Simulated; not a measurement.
A Al3GaN4 cell: a crystal with Al and Ga atoms exchanged, relaxed.

```xyz
16
Lattice="-5.0816 3.1510 -0.0032 5.0818 3.1514 0.0032 -0.0001 -3.1511 -5.4558" Properties=species:S:1:pos:R:3 pbc="T T T"
Al   -2.5331    1.5737   -4.5556
Al    2.5485    1.5738   -4.5523
Al    0.0056    4.7248   -0.9112
Al    0.0054    1.5736   -0.9112
Ga    0.0016   -0.0017   -3.6331
Ga    0.0018    3.1495   -3.6331
Al    2.5506    3.1493   -1.8050
Al   -2.5310    3.1491   -1.8082
N     0.6328   -0.0019   -1.7726
N     0.6328    3.1492   -1.7726
N     0.6434   -1.5772   -4.5874
N     0.6437    1.5738   -4.5874
N    -1.9124    1.5735   -0.9113
N     3.1694    1.5737   -0.9081
N    -1.9775   -0.0018   -3.6343
N     3.1044   -0.0017   -3.6312
```

All numbers below come from DFT PBE, scalar-relativistic, plane waves, PAW.

Plane waves to 420 eV, a k mesh through Γ of 5×5×4 on the computed 16-atom cell and Gaussian smearing (0.02 eV); no spin polarisation.

Q: Describe its local order.

A: Counting as bonded all pairs within 1.2 times the summed covalent radii, but none from a metal cation to another cation:

| atom → neighbour | mean count | mean length (Å) | spread (Å) |
| --- | --- | --- | --- |
| Al → N | 4.00 | 1.91 | 0.01 |
| Ga → N | 4.00 | 1.96 | 0.01 |
| N → Al | 3.00 | 1.91 | 0.01 |
| N → Ga | 1.00 | 1.96 | 0.01 |

Angles between all pairs of such bonds at an atom (mean ± spread): 110 ± 2° at Al, 110 ± 1° at Ga, 109 ± 2° at N.

Q: Does it have a gap?

A: It has a gap on the mesh of 3.38 eV. Levels at Γ next to the Fermi level (eV from it): -2.58, -2.54, -2.40, -1.77, -1.69, -1.69, 1.69, 3.00, 3.45, 3.48, 3.54, 3.81. It lies 1.13 eV/atom below the elements' standard states (static lattices, no corrections for gases).

An odd mesh misses points on the zone edge, so a gap read on it can be too wide.

Cost: 2 runs of about 2.7 core-minutes in all (earlier runs that led there not counted), on Arm Neoverse V1 (shared hosts).